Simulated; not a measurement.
One input on several machines: PBE, a 4×3×3 supercell of YHSe (P-6m2), with one vacancy

Program: an electronic-structure code. No other job shared the machine, and each run was timed once from launch to exit. Hardware: an Arm Neoverse N1 node (56 of its 64 cores, memory capped at 64 GiB); a node with four NVIDIA GB300 Max-Q cards and 144 Grace (Neoverse V2) cores; a node with four NVIDIA GB200 cards and 144 Grace (Neoverse V2) cores; a node with eight NVIDIA H100 80GB cards and 96 AMD EPYC 7R13 cores; an Intel Xeon 6975P-C node (Granite Rapids, 96 cores, 192 hardware threads, 360 GiB). Times and memory are rounded to two significant figures, and ratios are formed from the unrounded values. A row is a single run, so small differences between rows aren't established. System services beside the runs took up to 5 cores (rounded up). Runs with a thread on every core shared the cores with them. Precision is the program's default, which can work at lower precision in parts of a run. Card memory is the largest of readings taken every 0.4 s, so short peaks can be missed, and it isn't given for runs under about 3 s. It shows what a run took, which needn't be the least that it can run in: the program holds more work at once where threads and free memory allow.

Commands are shown without the flags for output files and display.

```
atoms                                                              : 107
valence electrons                                                  : 997
cell volume                                                        : 1801 Å³
cutoff (chosen by the program)                                     : 420 eV
k mesh                                                             : 2×3×2
k points solved                                                    : 8
symmetry operations used (translations within a supercell counted) : 2
plane waves at Γ                                                   : 35241
dense FFT grid                                                     : 108×80×80
bands at the start                                                 : 606
spin                                                               : none
first density                                                      : atoms corrected by the program's trained network
```

Input:

```yaml
crystal:
  lattice:
    - [15.363724, 0.000000, 0.000000]
    - [-5.761398, 9.979032, 0.000000]
    - [0.000000, 0.000000, 11.746650]
  atoms:
    - { symbol: H, position: [0.083333, 0.222222, 0.000000] }
    - { symbol: Se, position: [0.166667, 0.111111, 0.166667] }
    - { symbol: "Y", position: [0.000000, 0.000000, 0.333333] }
    # ... 103 more atoms, left out here ...
    - { symbol: Se, position: [0.916667, 0.777778, 0.833333] }
kpoints:
  mp_grid: { grid: [2, 3, 2] }
hamiltonian:
  xc: pbe
scf:
  occupations: { method: fermi_dirac, width: 0.02 }
output: { forces: true, stress: true, eigenvalues: true }
```

```csv
machine share,command,wall time,SCF clock,outside it,CPU time,SCF iterations,threads,the cards share,host memory (GiB),fullest card (GiB),remarks
1 × GB200,dft run input.yaml --backend cuda --devices 1,4.0 s,2.8 s,1.2 s,33 s,13,72,,2.7,45,
1 × GB300,dft run input.yaml --backend cuda --devices 1,6.5 s,5.1 s,1.4 s,44 s,13,72,,2.9,45,
1 × H100,dft run input.yaml --backend cuda --devices 1,5.7 s,3.8 s,1.9 s,37 s,13,48,,2.1,44,
2 × GB200,dft run input.yaml --backend cuda --devices 2,3.6 s,1.7 s,1.9 s,29 s,13,2×72,k points,4.4,24,
2 × GB300,dft run input.yaml --backend cuda --devices 2,5.0 s,3.0 s,1.9 s,35 s,13,2×72,k points,4.6,24,
4 × GB200,dft run input.yaml --backend cuda --devices 4,5.2 s,1.4 s,3.8 s,28 s,13,4×36,k points,5.9,13,
4 × H100 (the program's choice),dft run input.yaml --backend cuda,6.4 s,2.2 s,4.3 s,30 s,13,4×24,k points,4.6,12,
"56 threads, Neoverse N1",taskset -c 8-63 dft run input.yaml --backend cpu --max-ram 64GiB,76 s,75 s,0.95 s,64 min,13,56,,25,,
"96 threads, Xeon 6975P-C",dft run input.yaml --backend cpu,18 s,18 s,0.64 s,25 min,13,96,,25,,workers unbound
```

The SCF clock is the program's own. It runs from the start of the first SCF loop to the final result and holds forces, stress, later SCFs and response steps. Outside it lie start-up, exit and the set-up ahead of the first loop, which depends on the cell and the method.

«workers unbound»: the program didn't bind its workers to cores in this run. Threads written as a×b are a pools of b host workers, as the log lists them; the log's own count of threads can differ.

The machines don't compute alike at the default precision: the logs show emulated matrix products on GB200 and GB300, and some doubles held as pairs of floats on GB300.

The runs on cards also kept host threads busy (see the CPU time), so differences between cards can come from their hosts too.

Among these rows the slowest by wall time (56 threads, Neoverse N1) takes 21 times as long as the fastest (2 × GB200). Up to 73 % of a wall time lies outside the SCF clock (4 × GB200), so the wall times show the speed at the clocked work only in part. On the SCF clock alone the slowest (56 threads, Neoverse N1) takes 54 times as long as the fastest (4 × GB200). The fastest takes under 2 s, so this ratio is rough.

The gap on the SCF clock between 2 × GB300 and 2 × GB200 (3.0 s against 1.7 s) wasn't traced.

The gap on the SCF clock between 1 × GB300 and 1 × GB200 (5.1 s against 2.8 s) lies mostly in the eigensolver (3.3 s against 1.8 s). Its cause wasn't traced.

Q: How long does the same input take on 4 × GB300 (dft run input.yaml --backend cuda --devices 4)?

A: 6.4 s, in 13 SCF iterations, about 1 % less than the time on 1 × GB300 (too small a difference for single runs to establish); peak host memory 6.1 GiB, 13 GiB on the fullest card. Of the wall time 2.3 s is on the SCF clock and 4.1 s outside. On the SCF clock alone it is 0.45 times that on 1 × GB300 (2.3 s against 5.1 s). The cards share k points, with 4 pools of 36 host workers by the log's list (its own count of threads can differ). The gap on the SCF clock between 4 × GB300 and 4 × GB200 (2.3 s against 1.4 s) wasn't traced.
